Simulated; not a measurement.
A plane-wave DFT run (scalar-relativistic PAW potentials unless the input names others): input and command.

```yaml
crystal:
  lattice:
    - [-2.9638423855, 2.9638423855, 2.4543346164]
    - [2.9638423855, -2.9638423855, 2.4543346164]
    - [2.9638423855, 2.9638423855, -2.4543346164]
  atoms:
    - { symbol: Fe, position: [0.75, 0.75, 0.0], spin: 2.19 }
    - { symbol: Fe, position: [0.25, 0.25, 0.0], spin: 2.19 }
    - { symbol: Ge, position: [0.1546050365, 0.6546050365, 0.8092100731] }
    - { symbol: Ge, position: [0.3453949635, 0.1546050365, 0.5] }
    - { symbol: Ge, position: [0.6546050365, 0.8453949635, 0.5] }
    - { symbol: Ge, position: [0.8453949635, 0.3453949635, 0.1907899269] }
basis:
  ecutwfc: 500
kpoints:
  mp_grid: { grid: [10, 10, 10] }
hamiltonian:
  xc: r2scan
scf:
  occupations: { method: gaussian, width: 0.1 }
  max_iter: [1, 2]
output:
  forces: true
  eigenvalues: true
  stress: true
magnetization:
  spin_polarized: true
```

```bash
dft run input.yaml --threads 2 --pin off --max-ram 5120MiB --backend cpu --events-out ev --progress --plain --runs-dir out
```

Question: What is wrong with this input?

Answer: The program refuses it, because of a value of the wrong type (scf.max_iter: not typed → [1, 2]). Without that key it is accepted.

Abridged log:
```
Error: YAML parse error: error: line 21 column 13: expected string scalar
  --> <input>:21:13
   |
19 | scf:
20 |   occupations: { method: gaussian, width: 0.1 }
21 |   max_iter: [1, 2]
   |             ^ expected string scalar
22 | output:
23 |   forces: true
   |
```